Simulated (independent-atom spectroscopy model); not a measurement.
Simulated survey. Each area is atoms × Dirac-Hartree-Slater cross section × dipole angular factor (unpolarised light) × TPP-2M mean free path, with flat transmission and tabulated elemental binding energies, so there are no chemical shifts. The TPP-2M gap parameter is set to 0, which shortens the paths if the solid is an insulator. Listed are full shells bound by more than 14 eV, with kinetic energy above 150 eV and area above 1 % of the strongest (a doublet is listed only if both partners pass the cuts on binding and kinetic energy, and then whole if its stronger partner passes 1 %); Auger lines and the 2s levels of N, O and F are left out, and shallow levels are bands in real solids. Conditions: photon energy 1486.7 eV, 90° between source and analyser; density 6.483 g/cm³.

Question: Every element of the compound shows at least one peak. Which elements are present, and in what ratio?

```
binding energy (eV)  relative intensity
               14.8                 2.8
               17.0                 1.4
               29.2                10.1
               29.8                 7.0
               30.3                 1.5
               66.2                18.9
               68.0                 9.8
               89.9                21.5
               92.6                14.9
              110.8                12.3
              120.8                30.6
              124.9                15.8
              178.6                17.2
              180.1                16.4
              192.0                 8.3
              253.5                 7.2
              780.5                90.9
              795.7                61.6
              852.7               100.0
              870.0                50.6
             1008.6                33.3
             1063.0                31.4
             1137.0                12.6
             1217.0                92.6
             1248.1                44.1
             1293.0                 7.2
```

In this model the signal per atom, relative to the largest, is 1.00 for the peak at 780.5, 0.510 for the peak at 1217.0, 0.550 for the peak at 852.7.

Answer: BaNi₂Ge₂. Assignments: 14.8 Ba 5p3/2, 17.0 Ba 5p1/2, 29.2 Ge 3d5/2, 29.8 Ge 3d3/2, 30.3 Ba 5s, 66.2 Ni 3p3/2, 68.0 Ni 3p1/2, 89.9 Ba 4d5/2, 92.6 Ba 4d3/2, 110.8 Ni 3s, 120.8 Ge 3p3/2, 124.9 Ge 3p1/2, 178.6 Ba 4p3/2, 180.1 Ge 3s, 192.0 Ba 4p1/2, 253.5 Ba 4s, 780.5 Ba 3d5/2, 795.7 Ba 3d3/2, 852.7 Ni 2p3/2, 870.0 Ni 2p1/2, 1008.6 Ni 2s, 1063.0 Ba 3p3/2, 1137.0 Ba 3p1/2, 1217.0 Ge 2p3/2, 1248.1 Ge 2p1/2, 1293.0 Ba 3s. Intensity over signal per atom gives Ba 90.9/1.00 ≈ 91, Ge 92.6/0.510 ≈ 180, Ni 100.0/0.550 ≈ 180, in the ratio 1 : 2 : 2.
